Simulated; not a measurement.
Crystal: TiSi.

```
CELL_PARAMETERS angstrom
3.79895 0.00000 0.00000
0.00000 1.80670 2.13948
0.00000 -1.80670 2.13948
ATOMIC_POSITIONS crystal
Ti 0.00000 0.04484 0.04484
Si 0.50000 0.55666 0.55666
```

The cell comes from a database or a generator and needn't be the stable form of this composition.

Base run:

- Program: an electronic-structure code
- Functional: PBEsol
- Potentials or basis: built-in PAW
- Cutoff: 420 eV (not typed: the program's choice for these potentials)
- k mesh: 7 × 10 × 10
- Occupations: fermi-dirac, width 0.05 eV
- Spin: no spin polarisation
- Hubbard terms: Ti d U = 8 eV

Its results: band gap on the k mesh none (metal or under the smearing width); pressure 17.8 GPa; largest force 0.120 eV/Å.

Task: The run is repeated on the same cell with these changes: hubbard terms from Ti d U = 8 eV to none; hubbard projectors from ortho-atomic (the default) to none. What comes out?

Result: Band gap on the k mesh none (metal or under the smearing width); pressure -4.5 GPa; largest force 0.042 eV/Å.

Caveats: the PAW data sets come from PBE, with cores solved anew for the run's functional, which leaves a small shift of forces and pressure; U without spin polarisation on a metal has little footing (some runs); the U is typed as a test and isn't derived for this compound (some runs).

Wall times with 2 atoms in the input: PBEsol band structure, 5.2 s; PBEsol+U band structure, 7.1 s. They ran on 2 threads of Arm Neoverse V2. Launch command: `dft run input.yaml --threads 2 --pin off --max-ram 5632MiB --backend cpu --events-out ev --progress --plain --runs-dir out`. This isn't a like-for-like benchmark. The hosts were shared, and the program was a development build.
